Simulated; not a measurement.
**InRh: pressure against volume**

InRh, Pm-3m, a = 3.189 Å. The structure is a COD entry; whether it is the stable form wasn't checked. The program: PBEsol, PAW, 420 eV, Γ-centred 14×14×14 mesh on 2 atoms, Gaussian smearing 0.10 eV; no spin polarisation. Symmetry fixes shape and atoms, so the cell is only scaled; pressure is positive in compression.

| V (Å³/atom) | P (GPa) |
| --- | --- |
| 14.272 | 30.75 |
| 14.758 | 20.85 |
| 15.245 | 12.60 |
| 15.731 | 5.72 |
| 16.218 | -0.02 |
| 16.705 | -4.81 |
| 17.191 | -8.78 |
| 17.840 | ? |

Take V0 = 16.218 Å³/atom, count pressures from its P0 = -0.02 GPa, fit the third-order Birch–Murnaghan form to the other rows, and predict the missing pressure.

With the Eulerian strain f = ½[(V0/V)^(2/3) − 1] and y = (P − P0)/[3f(1 + 2f)^(5/2)], the form is the line y = B0 + 1.5 B0 (B0′ − 4) f. Rows (f, y): 0.04448, 186.3; 0.03246, 183.1; 0.02105, 180.3; 0.01027, 177.1; -0.00977, 171.7; -0.01905, 168.9. Means f = 0.01324, y = 177.90; Σ(Δf)² = 0.002987, ΣΔfΔy = 0.8168; the slope is their ratio. y = 174.3 + 273.4 f GPa, so B0 = 174.3 GPa and B0′ = 4 + 2 × (273.4)/(3 × 174.3) = 5.05. At V = 17.840, f = -0.03079, y = 165.88 and P = -13.09 GPa. The run gave -13.04 GPa, so the fit is 0.05 GPa too low, a small miss on the scale of the series. The form still works here, 22 % of the fitted range beyond its end.

Wall-clock times with 2 atoms in the input, where recorded: PBEsol single point (7 runs), 3.9 to 4.5 s each; PBEsol cell relaxation, 19 s. They ran on one thread of Arm Neoverse V1. The times give a sense of scale, and aren't a controlled comparison. The hosts were shared, and the program was a development build.
